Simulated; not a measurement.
## GePd, relaxation

The command:

```bash
dft run input.yaml --threads 2 --pin off --max-ram 2560MiB --backend cpu --events-out ev --progress --plain --runs-dir out
```

input.yaml:

```yaml
crystal:
  lattice:
    - [5.840765, 0.0, 0.0]
    - [0.0, 3.516379, 0.0]
    - [0.0, 0.0, 6.322613]
  atoms:
    - { symbol: Ge, position: [0.19, 0.25, 0.575] }
    - { symbol: Ge, position: [0.31, 0.75, 0.075] }
    - { symbol: Ge, position: [0.69, 0.25, 0.925] }
    - { symbol: Ge, position: [0.81, 0.75, 0.425] }
    - { symbol: Pd, position: [0.005, 0.25, 0.188] }
    - { symbol: Pd, position: [0.495, 0.75, 0.688] }
    - { symbol: Pd, position: [0.505, 0.25, 0.312] }
    - { symbol: Pd, position: [0.995, 0.75, 0.812] }
  symmetry: { tolerance: 0.0003 }
kpoints:
  mp_grid: { grid: [5, 7, 4], shift: [0, 0, 0] }
magnetization:
  spin_polarized: false
scf:
  occupations: { method: fermi_dirac }
  lower_state_search: "off"
hamiltonian:
  pseudopotentials: { kind: paw }
  xc: pbe
basis:
  ecutwfc: 420
  fft_grid_basis: typed
relax:
  max_steps: 60
  cell: { p_target: 0.0 }
output:
  forces: true
  stress: true
  eigenvalues: true
  bader: true
  populations: true
  elf: true
  write_potential: true
  volumetric_format: npy
  dos:
    e_range: [-12, 8]
    de: 0.05
    projected: { site_lists: { Ge: [Ge], Pd: [Pd] } }
  write_density: true
checkpoint:
  read: saved_state
```

Origin of the cell: a database entry, scaled a little.

The smearing width isn't typed, so it takes its default of 0.1 eV.

The saved state is a converged single point of the same cell.

Steps («new basis» is an SCF on plane waves selected anew at the same cell):

```
step  ΔF (meV/atom)  max force component (eV/Å)  P (GPa)  volume (Å³)  SCF iterations   step was
   1            0.0                       0.319     3.14       129.86               6   accepted
   2           -5.3                       0.092    -0.87       133.81               7   accepted
   3           -6.1                       0.048    -0.20       132.95               6   accepted
   4           -6.3                       0.018     0.13       132.64               6   accepted
   5           -6.3                       0.010    -0.16       132.85               6   accepted
   6           -6.3                       0.000     0.00       132.72               6   accepted
   7           -6.4                       0.000    -0.01       132.72               7  new basis
```

Step 1, with forces in eV/Å:

```xyz
8
Lattice="5.841 0.000 0.000 0.000 3.516 0.000 0.000 0.000 6.323" Properties=species:S:1:pos:R:3:forces:R:3 pbc="T T T" step=1
Ge    1.110    0.879    3.636   -0.319    0.000    0.091
Ge    1.811    2.637    0.474    0.319    0.000    0.091
Ge    4.030    0.879    5.848   -0.319    0.000   -0.091
Ge    4.731    2.637    2.687    0.319    0.000   -0.091
Pd    0.029    0.879    1.189   -0.001    0.000    0.277
Pd    2.891    2.637    4.350    0.001    0.000    0.277
Pd    2.950    0.879    1.973   -0.001    0.000   -0.277
Pd    5.812    2.637    5.134    0.001    0.000   -0.277
```

Step 2, with forces in eV/Å:

```xyz
8
Lattice="5.871 0.000 0.000 0.000 3.563 0.000 0.000 0.000 6.396" Properties=species:S:1:pos:R:3:forces:R:3 pbc="T T T" step=2
Ge    1.108    0.891    3.681   -0.092    0.000    0.046
Ge    1.827    2.672    0.483    0.092    0.000    0.046
Ge    4.044    0.891    5.913   -0.092    0.000   -0.046
Ge    4.763    2.672    2.715    0.092    0.000   -0.046
Pd    0.024    0.891    1.225   -0.022    0.000    0.034
Pd    2.912    2.672    4.423    0.022    0.000    0.034
Pd    2.959    0.891    1.973   -0.022    0.000   -0.034
Pd    5.847    2.672    5.171    0.022    0.000   -0.034
```

Step 3, with forces in eV/Å:

```xyz
8
Lattice="5.865 0.000 0.000 0.000 3.559 0.000 0.000 0.000 6.369" Properties=species:S:1:pos:R:3:forces:R:3 pbc="T T T" step=3
Ge    1.097    0.890    3.669   -0.048    0.000    0.028
Ge    1.836    2.669    0.485    0.048    0.000    0.028
Ge    4.030    0.890    5.884   -0.048    0.000   -0.028
Ge    4.768    2.669    2.700    0.048    0.000   -0.028
Pd    0.026    0.890    1.214   -0.021    0.000    0.034
Pd    2.907    2.669    4.399    0.021    0.000    0.034
Pd    2.959    0.890    1.970   -0.021    0.000   -0.034
Pd    5.839    2.669    5.155    0.021    0.000   -0.034
```

Step 4, with forces in eV/Å:

```xyz
8
Lattice="5.862 0.000 0.000 0.000 3.565 0.000 0.000 0.000 6.347" Properties=species:S:1:pos:R:3:forces:R:3 pbc="T T T" step=4
Ge    1.092    0.891    3.665    0.001    0.000   -0.004
Ge    1.840    2.673    0.491   -0.001    0.000   -0.004
Ge    4.023    0.891    5.857    0.001    0.000    0.004
Ge    4.771    2.673    2.683   -0.001    0.000    0.004
Pd    0.018    0.891    1.212    0.018    0.000   -0.017
Pd    2.913    2.673    4.386   -0.018    0.000   -0.017
Pd    2.949    0.891    1.961    0.018    0.000    0.017
Pd    5.844    2.673    5.135   -0.018    0.000    0.017
```

Step 5, with forces in eV/Å:

```xyz
8
Lattice="5.874 0.000 0.000 0.000 3.565 0.000 0.000 0.000 6.344" Properties=species:S:1:pos:R:3:forces:R:3 pbc="T T T" step=5
Ge    1.092    0.891    3.661    0.007    0.000    0.001
Ge    1.845    2.674    0.490   -0.007    0.000    0.001
Ge    4.029    0.891    5.854    0.007    0.000   -0.001
Ge    4.782    2.674    2.682   -0.007    0.000   -0.001
Pd    0.024    0.891    1.208   -0.009    0.000    0.010
Pd    2.913    2.674    4.380    0.009    0.000    0.010
Pd    2.961    0.891    1.964   -0.009    0.000   -0.010
Pd    5.850    2.674    5.136    0.009    0.000   -0.010
```

Step 7, with forces in eV/Å:

```xyz
8
Lattice="5.869 0.000 0.000 0.000 3.565 0.000 0.000 0.000 6.344" Properties=species:S:1:pos:R:3:forces:R:3 pbc="T T T" step=7
Ge    1.092    0.891    3.662    0.000    0.000    0.000
Ge    1.842    2.673    0.490    0.000    0.000    0.000
Ge    4.027    0.891    5.854    0.000    0.000    0.000
Ge    4.777    2.673    2.682    0.000    0.000    0.000
Pd    0.022    0.891    1.210    0.000    0.000    0.000
Pd    2.912    2.673    4.382    0.000    0.000    0.000
Pd    2.957    0.891    1.962    0.000    0.000    0.000
Pd    5.847    2.673    5.135    0.000    0.000    0.000
```

```yaml
Free_energy_lowered_by: 6.4 meV/atom
Volume_change: 2.21 %
Final_pressure: -0.01 GPa
Relaxation_steps_listed: 7
Formation_energy_elements_under_the_same_functional_gases_as_molecules_uncorrected: -0.452 eV/atom
```

Caveats: the relaxation held the start's symmetry, so the end may be a saddle point.

It ran for 150 s of wall time on 2 CPU thread(s) of a shared host, from a saved density.
